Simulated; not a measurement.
**CsH across functionals**

```
CELL_PARAMETERS angstrom
0.00000 3.19125 3.19125
3.19125 0.00000 3.19125
3.19125 3.19125 0.00000
ATOMIC_POSITIONS crystal
Cs 0.00000 0.00000 0.00000
H 0.50000 0.50000 0.50000
```

Atoms are numbered in the order listed.

Structure from Materials Project entry mp-1057286 (possibly hypothetical), not relaxed further.

Spin–orbit coupling is left out, though it moves levels of the heavy atoms by tenths of an eV or more.

One fixed cell is solved with several functionals by all-electron LAPW, scalar-relativistically. A positive pressure means that the functional wants a larger cell.

Sampling and basis: a Γ-centred 7×7×7 k mesh, Fermi–Dirac smearing of 0.02 eV, basis error target 0.5 meV/atom, no spin polarisation.

Q: One of the runs gave P (GPa) = -1.27, gap over the k mesh and a high-symmetry path (eV) = 1.96, lowest level at Γ above −25 eV, from the valence-band top or, without a gap, the Fermi level (eV) = -21.50. Which setting was it?
A. r²SCAN
B. LDA
C. PBEsol
D. PBE

A: B. The full set:
```csv
setting,P (GPa),gap over the k mesh and a high-symmetry path (eV),"lowest level at Γ above −25 eV, from the valence-band top or, without a gap, the Fermi level (eV)"
r²SCAN,-0.01,2.68,-22.05
LDA,-1.27,1.96,-21.50
PBEsol,-0.55,2.15,-21.44
PBE,0.23,2.33,-21.41
```

Timing: 4 timed runs behind this (inputs of 2 atoms) needed 1.9 to 7.6 s of wall time each, on one thread of Arm Neoverse V2 (where recorded). Launch command: `dft run input.yaml --threads 1 --pin off --max-ram 2048MiB --backend cpu --events-out ev --progress --plain --runs-dir out`. Some hosts were shared, so the times are rough. The program was a development build.
